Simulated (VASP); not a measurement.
A run of VASP 6.6.1 is set up as follows.

File INCAR:

```
PREC = Accurate
ENCUT = 520
EDIFF = 1E-7
ISMEAR = 0
SIGMA = 0.1
LREAL = False
LASPH = True
NELM = 100
ALGO = Normal
ISIF = 2
LWAVE = False
LCHARG = False
GGA = PE
IVDW = 12
NBANDS = 26
```

The input KPOINTS:

```
Automatic mesh
0
Gamma
  15 15 15
```

The input POSCAR:

```
YCl
1.0
    1.8446110558      1.0649866896      9.3275125016
   -1.8446110558      1.0649866896      9.3275125016
    0.0000000000     -2.1299733793      9.3275125016
Y Cl
2 2
Direct
    0.2171019802      0.2171019802      0.2171019802
    0.7828980198      0.7828980198      0.7828980198
    0.3868080769      0.3868080769      0.3868080769
    0.6131919231      0.6131919231      0.6131919231
```

Potentials or basis: VASP PAW PBE potentials, release 64 (Y_sv, Cl).

Launch:

```sh
$ cat potpaw_PBE.64/Y_sv/POTCAR potpaw_PBE.64/Cl/POTCAR > POTCAR
$ mpirun -np 1 vasp_std > vasp.out
```

**Question.** What does it give for the band gap on the k mesh?

**Answer.** None (metal or under the smearing width).

**Question.** What does it give for the pressure?

**Answer.** -0.1 GPa.

**Question.** Estimate the largest force.

**Answer.** 0.008 eV/Å.

**Question.** Estimate the dispersion energy per atom.

**Answer.** -0.267 eV.

Forces in eV/Å, atoms in the order of the input:
```
Y    0.000  0.000 -0.008
Y    0.000  0.000  0.008
Cl   0.000  0.000 -0.002
Cl   0.000  0.000  0.002
```

Caveat: pairwise dispersion overbinds metals, which lowers pressure and volume.

Run time: the PBE+D3(BJ) single point behind this (4 atoms in its input) needed 99 min of wall time on one MPI rank of Intel Xeon 6975P-C (Granite Rapids). The host was shared, so the time is rough.
